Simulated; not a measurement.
Choice of functional: Ta$_{2}$H

```
Ta H
1.0
     1.72050   -2.37147    0.00000
     1.72050    2.37147    0.00000
     0.00000    0.00000    4.75857
Ta H
2 1
Direct
  0.00000 0.50000 0.26457
  0.50000 0.00000 0.73543
  0.00000 0.00000 0.00000
```

Atoms are numbered in the order listed.

Structure from Materials Project entry mp-24082 (possibly hypothetical), not relaxed further.

Spin polarisation is left out, and whether a magnetic state lies lower isn't shown here.

Spin–orbit coupling is left out, though it moves levels of the heavy atoms by tenths of an eV or more.

One fixed cell is solved with several functionals by all-electron LAPW, scalar-relativistically. A positive pressure means that the functional wants a larger cell.

The runs use a Γ-centred 15×15×9 k mesh, Fermi–Dirac smearing of 0.03 eV, basis error target 1 meV/atom, no spin polarisation.

Q: Order the settings by the pressure that they give at this fixed cell, lowest first.
A. r²SCAN
B. PBEsol
C. LDA
D. PBE

A: C (-8.76 GPa), B (-4.25 GPa), A (-0.73 GPa), D (2.17 GPa).

```json
{"setting": "r²SCAN", "P (GPa)": "-0.73", "force Ta1 z (eV/Å)": "-0.066", "lowest level at Γ above −25 eV, from the valence-band top or, without a gap, the Fermi level (eV)": "-19.56"}
{"setting": "LDA", "P (GPa)": "-8.76", "force Ta1 z (eV/Å)": "0.095", "lowest level at Γ above −25 eV, from the valence-band top or, without a gap, the Fermi level (eV)": "-19.17"}
{"setting": "PBEsol", "P (GPa)": "-4.25", "force Ta1 z (eV/Å)": "0.018", "lowest level at Γ above −25 eV, from the valence-band top or, without a gap, the Fermi level (eV)": "-19.14"}
{"setting": "PBE", "P (GPa)": "2.17", "force Ta1 z (eV/Å)": "-0.022", "lowest level at Γ above −25 eV, from the valence-band top or, without a gap, the Fermi level (eV)": "-19.18"}
```

Run times: 4 timed runs behind this (inputs of 3 atoms) took 9 to 16 min of wall time each, on one thread of AMD EPYC (Zen 3), where recorded. Launch command of the longest: `dft run input.yaml --threads 1 --pin off --max-ram 4096MiB --backend cpu --events-out ev --progress --plain --runs-dir out`. Some hosts were shared, and the program was a development build.
